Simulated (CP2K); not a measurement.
YN under changes of volume

One of the cells (18.567 Å³/atom); the others are scaled copies at fixed shape and fractional positions:

```
Y N
1.0
     3.74483    0.00000    0.00000
     1.87241    3.24312    0.00000
     1.87241    1.08104    3.05764
Y N
1 1
Direct
  0.00000 0.00000 0.00000
  0.25000 0.25000 0.25000
```

The cell comes from a database or a generator and needn't be the stable form of this composition.

```yaml
Program: CP2K 2026.2
Functional: LDA
Potentials_or_basis: GTH_POTENTIALS Y GTH-PADE-q11, N GTH-PADE-q5; TZVP-MOLOPT-PBE-GTH basis
Density_cutoff: 6123 eV
k_mesh: 9 × 9 × 9
Occupations: fermi-dirac, width 0.05 eV
Spin: no spin polarisation
```

```tsv
volume (Å³/atom)	energy over the lowest point (meV/atom)	pressure (GPa)	gap on the mesh (eV)
17.453	0.00	-0.6	2.19
17.825	4.27	-3.1	2.14
18.196	14.11	-5.4	2.09
18.567	28.98	-7.4	2.04
18.939	48.47	-9.3	1.99
19.310	?	?	?
19.681	99.11	-12.5	1.90
```

**Question.** What does the run at 19.310 Å³/atom give?

**Answer.** Energy over the lowest point 71.95 meV/atom; pressure -11.0 GPa; gap on the mesh 1.95 eV.

Worked out: A Birch-Murnaghan fit of order 3 (a polynomial in V^(-2/3)) to the other rows has its minimum at 17.38 Å³/atom, just outside them, with B0 = V·E''(V) = 128 GPa and B' = 4.0. It gives 71.95 meV/atom at 19.310 Å³/atom, against the run's 71.95, and -dE/dV = -11.0 GPa, against -11.0. A straight line through the other rows of the gap, of slope -2.43 eV per unit of ln V, gives 1.95 eV, against the run's 1.95.

Energies are extrapolated to zero smearing.

Caveats: an odd mesh through Γ misses points on the zone boundary, where band edges often lie; the basis of atomic orbitals isn't converged, which shifts pressures, moduli and gaps. Spin-orbit coupling on Y is left out.

Time and hardware: 7 timed runs behind this (LDA single point; inputs of 2 atoms) needed 2.4 to 3.5 min of wall time each (median 2.7 min), on one thread of AMD EPYC 7R43 (Zen 3). Launch command: `OMP_NUM_THREADS=1 cp2k.psmp -i yn_eos.inp -o yn_eos.out`. The hosts were shared, so the times are rough.
